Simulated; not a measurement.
Band structure of LiPb

```
CELL_PARAMETERS angstrom
2.49350 1.43962 2.06267
-2.49350 1.43962 2.06267
0.00000 -2.87925 2.06267
ATOMIC_POSITIONS crystal
Li 0.50000 0.50000 0.50000
Pb 0.00000 0.00000 0.00000
```

Atom numbers follow the list: Li1, Pb2.

The cell is COD entry 1523130, as deposited and not checked against the literature; nothing was relaxed.

Spin–orbit coupling is left out, though it moves levels of the heavy atoms by tenths of an eV or more.

Computed with DFT, PBE, all-electron LAPW, scalar-relativistic.

Settings: a Γ-centred 10×10×10 k mesh, Fermi–Dirac smearing of 0.03 eV, basis error target 1 meV/atom, no spin polarisation.

Points in fractions of the reciprocal vectors of this cell: Γ (0, 0, 0), T (0.5, 0.5, 0.5), H2 (0.509, 0.491, 0.5), H0 (0.5, -0.491, 0.491), L (0.5, 0, 0), S0 (0.496, -0.496, 0), S2 (0.504, 0, 0.496), F (0.5, 0, 0.5). The path joins them by straight lines in the order Γ–T–H2–H0–L–Γ–S0–S2–F; legs that retrace an earlier one aren't tabulated. Energies are in eV from the Fermi level.

**Question.** List the levels at S2 between -5 and 2.5 eV.

**Answer.** -2.73, -2.66, 2.29.

**Question.** List the levels at H0 between -5 and 2.5 eV.

**Answer.** -0.60, -0.49 (×2), 2.48.

**Question.** List the levels at F between -5 and 2.5 eV.

**Answer.** -2.73, -2.66, 2.28.

**Question.** What is the band gap?

**Answer.** none: with an odd electron count and no spin polarisation the bands can't all be full, a metal in this set-up (spin order or a larger cell could open a gap).

The run behind this (2 atoms in its input) took 17 s of wall time on one thread (processor not recorded). The command was `dft run input.yaml --threads 1 --pin off --max-ram 2048MiB --backend cpu --events-out ev --progress --plain --runs-dir out`. The program was a development build.
